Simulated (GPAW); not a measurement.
# TiNi in GPAW: the effect of potentials

Crystal: TiNi.

```
Ni Ti
1.0
     2.98807    0.00000    0.00000
     0.00000    2.98807    0.00000
     0.00000    0.00000    2.98807
Ni Ti
1 1
Direct
  0.00000 0.00000 0.00000
  0.50000 0.50000 0.50000
```

The cell comes from a database or a generator and needn't be the stable form of this composition.

Alike in all runs:

```yaml
Program: GPAW 26.7.0
Task: single point
Functional: PBE
Basis: pw
k_mesh: 9 × 9 × 9
Occupations: fermi-dirac, width 0.05 eV
Spin: collinear spin, ferromagnetic start
Starting_moments: "[1.0, 1.0] μB"
```

| potentials | cutoff | pressure (GPa) |
| --- | --- | --- |
| GPAW stock | 600 eV | 4.0 |
| GPAW stock, other valence | 600 eV | ? |
| GPAW stock, newer versions | 600 eV | 3.5 |
| PAW data sets made by gpaw-setup for the functional | 600 eV | 4.0 |
| JTH PAW 2.0 | 600 eV | 3.1 |
| SG15 ONCV 1.2 | 1100 eV | 4.3 |

Task: What does the run with potentials GPAW stock, other valence give?

Result: Pressure -0.5 GPa.

Caveats: the stock nickel data set gives pressures a few GPa off other programs (some runs); the program truncates these outside data sets (some runs).

The runs don't all hold the same shells in valence.

Timing: 6 timed runs behind this (PBE single point; inputs of 2 atoms) needed 59 s to 2.3 min of wall time each (median 65 s), on one thread of Arm Neoverse V1. The hosts were shared with other jobs, which can slow a run.
